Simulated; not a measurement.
# ZnCdS2: a closer look at a trial structure, part 3 of 3

The task, for ZnCdS2: compute bands, density of states and charges, tighten the relaxation, test it by its phonons and get the carriers' masses.

DFT PBE, scalar-relativistic, plane waves, PAW. The steps go on from the part before.

## 7. Eigenvalues a small step from each edge

Input file input.yaml:

```yaml
crystal:
  lattice:
    - [3.9963526871, 0.0, 0.0]
    - [0.0, 3.9963526871, 0.0]
    - [0.0, 0.0, 5.7437672053]
  atoms:
    - { symbol: Zn, position: [0.0, 0.0, 0.0] }
    - { symbol: Cd, position: [0.5, 0.5, 0.5] }
    - { symbol: S, position: [0.0, 0.5, 0.2248843133] }
    - { symbol: S, position: [0.5, 0.0, 0.7751156867] }
basis:
  ecutwfc: 420
kpoints:
  mp_grid: { grid: [8, 8, 6] }
hamiltonian:
  xc: pbe
scf:
  occupations: { method: gaussian, width: 0.02 }
output:
  forces: false
  stress: false
  eigenvalues: true
  eigenstates:
    kpoints:
      - [0.0, 0.0, 0.0]
      - [0.012720786, 0.0, 0.0]
      - [-0.012720786, 0.0, 0.0]
      - [0.0, 0.012720786, 0.0]
      - [0.0, -0.012720786, 0.0]
      - [0.0, 0.0, 0.018282979]
      - [0.0, 0.0, -0.018282979]
      - [0.008994954, 0.008994954, 0.0]
      - [-0.008994954, -0.008994954, 0.0]
      - [0.008994954, 0.0, 0.012928018]
      - [-0.008994954, 0.0, -0.012928018]
      - [0.0, 0.008994954, 0.012928018]
      - [0.0, -0.008994954, -0.012928018]
      - [0.007344349, 0.007344349, 0.010555683]
      - [-0.007344349, -0.007344349, -0.010555683]
      - [0.0, 0.0, 0.0]
      - [0.012720786, 0.0, 0.0]
      - [-0.012720786, 0.0, 0.0]
      - [0.0, 0.012720786, 0.0]
      - [0.0, -0.012720786, 0.0]
      - [0.0, 0.0, 0.018282979]
      - [0.0, 0.0, -0.018282979]
      - [0.008994954, 0.008994954, 0.0]
      - [-0.008994954, -0.008994954, 0.0]
      - [0.008994954, 0.0, 0.012928018]
      - [-0.008994954, 0.0, -0.012928018]
      - [0.0, 0.008994954, 0.012928018]
      - [0.0, -0.008994954, -0.012928018]
      - [0.007344349, 0.007344349, 0.010555683]
      - [-0.007344349, -0.007344349, -0.010555683]
    e_range: [-2.867281, 2.867281]
checkpoint:
  read: start.run
  write: ck
  compress: false
  write_wavefunctions: false
  write_every: 100000
```

Command:

```bash
$ dft run input.yaml --threads 1 --pin off --max-ram 2560MiB --backend cpu --events-out ev --progress --plain --runs-dir out
```

The program printed:

```text
Warning: checkpoint.read: basis.xc_grid differs: saved 2, current 1 (points along each axis for each point of the dense box; where the key is left out runs that use forces, runs that use the stress, dielectric runs by a finite field, finite-displacement phonons, runs of phonons.displacement_patterns under a GGA or a meta-GGA, phonons by method: dfpt, dielectric runs by the response, runs on support functions, runs on PAW files under a meta-GGA or a hybrid on one, runs at kind: all_electron or under a hybrid on a GGA, runs under a text's formulas of a gradient, and runs on PAW files that evaluate rPW86 or Becke's exchange or LYP's correlation can take a finer level, which can go by the root key accuracy; a number is taken as typed: the saved number, typed, holds this deck to the state's level, where the deck is accepted there); the SCF iterates at this deck's level from the saved density; a trajectory continued from that state goes on on another energy surface; basis.xc_grid: 2, typed and accepted, keeps it on the saved one
Warning: RAYON_NUM_THREADS=1 ignored (pool sized by the plan → 1); use --threads N
Engine: dft, x86_64-unknown-linux-gnu
Pseudopotentials: kind: paw
Pseudopotential: Zn, paw, valence charge 12, recommended cutoff 420 eV (normal), Zn.paw
Pseudopotential: Cd, paw, valence charge 20, recommended cutoff 420 eV (normal), Cd.paw
Pseudopotential: S, paw, valence charge 6, recommended cutoff 420 eV (normal), S.paw
Functional definition: PBE
  parameter kappa = 0.804
  parameter beta = 0.06672455060314922
  exchange = pbe_x(kappa = kappa, mu = beta*pi^2/3)
  correlation = pbe_c(beta = beta)
Crystal: 4 atoms, lattice volume = 91.733 Å³
Basis set: ecut = 420 eV, 1819 PW (Γ)
Bands: 27, of which v1, the nominal top of the filled ones, is band 22 counted from 1 (21 counted from 0)
Symmetry: 8 space group operations
Space group: P-4m2 (ITA 115), of the structure as read, at distance tolerance 4.5e-5 Å
k-points: 60 of 384 (time reversal used)
Non-local potential: Zn, projectors of the file, l = 0: 2, l = 1: 2, l = 2: 3, l = 3: 1
Non-local potential: Cd, projectors of the file, l = 0: 3, l = 1: 2, l = 2: 2, l = 3: 1
Non-local potential: S, projectors of the file, l = 0: 2, l = 1: 2, l = 2: 2
PAW form: soft (Blöchl's): semilocal exchange-correlation on the pseudo side does not see the compensation charge
PAW one-centre angular grid: Zn, 590 points (default); XC on 64 Gauss nodes
PAW one-centre angular grid: Cd, 590 points (default); XC on 64 Gauss nodes
PAW one-centre angular grid: S, 110 points (default); XC on 64 Gauss nodes
Initial density: read from a saved state, or passed on in memory by an earlier SCF of this step, an earlier step, the calling program or the single point that the run made first
Initial wavefunctions: pseudopotential atomic-orbital guess
Functional: x = pbe(κ = 0.804, μ = 0.2195149727645171), c = pbe(β = 0.06672455060314922)
iter 1 solved again at ethr=1.26e-7 eV; its pass at ethr=3.10e-3 eV (dr2=5.56e-5 eV) is discarded
SCF iter   1: F=—  HF=-13380.496150 eV  |F-HF|=—  |Δ(HF+E_count)|=         —  Δρ=5.07e-6  dr2=1.90e-8  ethr=1.26e-7  ⟨swp⟩=3.0  Hψ=11606  notcnv=0
eigensolver tolerance schedule: the retry pair's looser diagonalisation over-reported the residual by 2926.15 of it (diagonalisation noise at 0.14 of the residual, at the tolerance the schedule requests for it); recorded, not acted on — ethr = c·dr2/N_el stays at c = 1.0e-1
preconditioner: auto → Resta (q_TF=auto, 2.414 Å⁻¹)  ε∞=5.4  [insulator: Δε(μ)=1.367 eV  Ē_g=11.030 eV  σ=0.020 eV  W_gap=1.00  n_scr=20 (ndim 8)  ℏωp=23.3 eV  f_vac=0.086  D(μ)=0.00/eV (n_scr^D=0)  ε∞_Penn≈5.4]
SCF iter   2: F=-13380.496150 eV  HF=-13380.496150 eV  |F-HF|=2.41e-9  |Δ(HF+E_count)|=   1.74e-9  Δρ=2.24e-6  dr2=4.82e-9  ethr=4.32e-11  ⟨swp⟩=4.7  Hψ=5590  notcnv=0
SCF 1 converged in 2 iterations: F = -13380.496150 eV  dr2 = 4.82e-9
NSCF: frozen V_eff on 30 k-points
SCF converged after 2 iterations
Free energy (F): -13380.496150 eV
Harris-Foulkes:  -13380.496150 eV  (|F-HF|=2.41e-9)
Internal energy: -13380.496150 eV  (E = F + TS)
E sigma→0 (E₀):  -13380.496150 eV
Fermi energy:    6.738029 eV
--- Per-component energies (eV) ---
  E_band       = -516.728800
  E_kinetic    = 848.550795
  E_local      = -6157.565545  (includes V_loc(G=0)·N_el)
  E_nonlocal   = 705.410788
  E_hartree    = 2741.608794
  E_xc         = -507.393196
  E_vxc        = -447.455841  (∫ρ·V_xc dr)
  E_paw        = -7112.987222  (= ΣΔE_a)
  E_vpaw       = -948.888174  (= ΣTr[D̂ρ^β])
  E_aug_tail   = -0.000329  (compensation charges beyond the density's cutoff)
  E_ewald      = -3898.120237
  E_smearing   = -0.000000  (= −TS)
  E_closure    = 0.000000  (closes the sum)
  Σ components = -13380.496150   (vs F -13380.496150, Δ=0.00e0)
--- Band table (eV; the first three rows and the last of 60) ---
  k-point 0: bands = ["-95.2676", "-56.3488", "-56.3488", "-56.3208", "-6.5140", "-5.6574", "-1.4852", "-1.4852", "-1.3606", "-1.3297", "-1.1595", "0.0242", "0.0242", "0.1096", "0.2877", "0.3411", "1.8573", "4.0748", "4.0748", "5.9045", "6.0543", "6.0543", "7.4216", "9.6891", "10.2117", "12.5342", "12.5353"]
  k-point 1: bands = ["-95.2676", "-56.3488", "-56.3488", "-56.3208", "-6.4696", "-5.7082", "-1.4854", "-1.4854", "-1.4119", "-1.3124", "-1.1593", "0.0164", "0.0164", "0.0805", "0.2481", "0.3409", "2.1234", "4.1780", "4.1780", "5.3494", "5.9020", "5.9020", "8.0372", "9.7855", "10.2564", "12.2165", "12.7653"]
  k-point 2: bands = ["-95.2676", "-56.3488", "-56.3488", "-56.3208", "-6.3557", "-5.8352", "-1.4879", "-1.4857", "-1.4857", "-1.3018", "-1.1589", "0.0010", "0.0010", "0.0174", "0.2129", "0.3404", "2.7596", "4.4539", "4.4541", "4.4541", "5.5337", "5.5337", "9.0504", "10.0337", "10.3264", "11.5282", "13.3809"]
  k-point 59: bands = ["-95.2676", "-56.3492", "-56.3492", "-56.3207", "-5.6777", "-5.6777", "-1.3873", "-1.2646", "-1.2039", "-1.0918", "-1.0918", "0.1330", "0.1360", "0.2803", "0.4608", "0.4608", "1.4448", "2.5095", "3.6113", "3.6996", "3.6996", "3.7824", "11.3538", "11.5687", "11.5687", "11.7674", "13.2889"]
```

It took 8.3 s on 1 thread of Intel Xeon Platinum 8488C (Sapphire Rapids), shared host; peak memory 0.44 GiB.

The search puts the valence top at k = (0.000, 0.000, 0.000) and the conduction bottom at (0.000, 0.000, 0.000), 1.37 eV apart.

Effective masses from the curvature, by central differences over 0.02 1/Å, in electron masses along Cartesian directions (n/a: flat, of the wrong sign, or not an extremum):

```
 carrier  band     x     y     z  [110]  [101]  [011]  [111]
    hole    22  3.69  3.69  0.79   0.80   1.30   1.30   0.80
    hole    21  0.13  0.13  0.79   0.15   0.23   0.23   0.21
electron    23  0.14  0.14  0.15   0.14   0.14   0.14   0.14
```

Spin-orbit coupling is left out. With atoms this heavy it splits and remixes the bands at the edges, so these masses, of holes above all, would change.

## 8. Outcome

What follows sums up all 3 parts.

```
                                                quantity                                         value
                                                     gap                   1.37 eV, direct on the path
                                           Bader charges                 Zn +0.89, Cd +0.85, S -0.87 e
highest frequency on the q mesh (Γ without the LO field)                                      301 cm⁻¹
                                       gap over the zone                               1.37 eV, direct
           valence top, conduction bottom (fractional k)  (0.000, 0.000, 0.000), (0.000, 0.000, 0.000)
                                             hole masses  0.13 to 3.69 m0 along the directions sampled
                                         electron masses  0.14 to 0.15 m0 along the directions sampled
```

What this shows: It has a gap of 1.37 eV, with the valence top at Γ and the conduction bottom at Γ on the path. Of the projected weight, the top eV of the valence band is S 3p (92 %), and the lowest eV of the conduction band Cd 5s (33 %) and Zn 4s (26 %). Bader charges reach 0.9 e, yet ELF peaks on the S–Zn line (0.89): the bond is polar, with a covalent part. No mode on the 2×2×1 mesh is imaginary. Between the mesh points the interpolation dips to 17i cm⁻¹, which a finer mesh would have to confirm. The q mesh is coarse, so values between its points are rough. Electron masses come out at 0.14 and hole masses at 0.13 to 3.69 m0. These cover the sampled directions only.
